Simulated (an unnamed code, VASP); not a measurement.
Sr3SnO: VASP beside the unnamed code

Contents of INCAR:

```
  PREC = Accurate
  ENCUT = 520
  EDIFF = 1E-7
  ISMEAR = -1
  SIGMA = 0.05
  LREAL = False
  LASPH = True
  NELM = 100
  ALGO = Normal
  ISIF = 2
  LWAVE = False
  LCHARG = False
  GGA = PE
  NBANDS = 33
```

KPOINTS

```
regular mesh
0
Gamma
  5 5 5
```

POSCAR

```
Sr3SnO
1.0
    5.0856365485      0.0000000000      0.0000000000
    0.0000000000      5.0856365485      0.0000000000
    0.0000000000      0.0000000000      5.0856365485
Sn Sr O
1 3 1
Direct
    0.0000000000      0.0000000000      0.0000000000
    0.5000000000      0.5000000000      0.0000000000
    0.5000000000      0.0000000000      0.5000000000
    0.0000000000      0.5000000000      0.5000000000
    0.5000000000      0.5000000000      0.5000000000
```

Contents of input.yaml:

```yaml
crystal:
  lattice:
    - [5.0856365485, 0.0, 0.0]
    - [0.0, 5.0856365485, 0.0]
    - [0.0, 0.0, 5.0856365485]
  atoms:
    - { symbol: Sn, position: [0.0, 0.0, 0.0] }
    - { symbol: Sr, position: [0.5, 0.5, 0.0] }
    - { symbol: Sr, position: [0.5, 0.0, 0.5] }
    - { symbol: Sr, position: [0.0, 0.5, 0.5] }
    - { symbol: O, position: [0.5, 0.5, 0.5] }
hamiltonian:
  xc: pbe
  pseudopotentials: { kind: paw }
kpoints:
  mp_grid: { grid: [5, 5, 5] }
scf:
  occupations: { method: fermi_dirac, width: 0.05 }
output:
  forces: true
  stress: true
  eigenvalues: true
```

Change from the starting cell: volume scaled by 0.98.

Alike in both runs: task single point; functional PBE; k mesh 5 × 5 × 5; occupations fermi-dirac, width 0.05 eV; no spin polarisation.

```csv
,VASP,unnamed code
version,VASP 6.6.1,unnamed code
potentials or method,"VASP PAW PBE potentials, release 64 (Sn_d, Sr_sv, O)",unnamed-code PAW
plane-wave cutoff (eV),520,420
valence electrons in the cell,50,50
```

VASP gave:

| Item | Value |
| --- | --- |
| gap on the k mesh at the Fermi level (eV) | none |
| pressure (GPa) | 2.7 |

Task: Estimate the unnamed code's values.

Result: gap on the k mesh at the Fermi level (eV): none; pressure (GPa): 2.5.

A gap of «none» marks a metal or a gap that the smearing closes. The functional is the same, so the differences come from potentials, cutoffs and numerics.

Time and hardware:

- unnamed code: 1.6 s of wall time on 2 threads of an Arm Neoverse V1, started by `dft run input.yaml --threads 2 --pin off --max-ram 5120MiB --backend cpu --events-out ev --progress --plain --runs-dir out`.

Each time is that of a single run on a shared host, so it is rough. A time includes anything else that the run computed. The unnamed code was a development build.
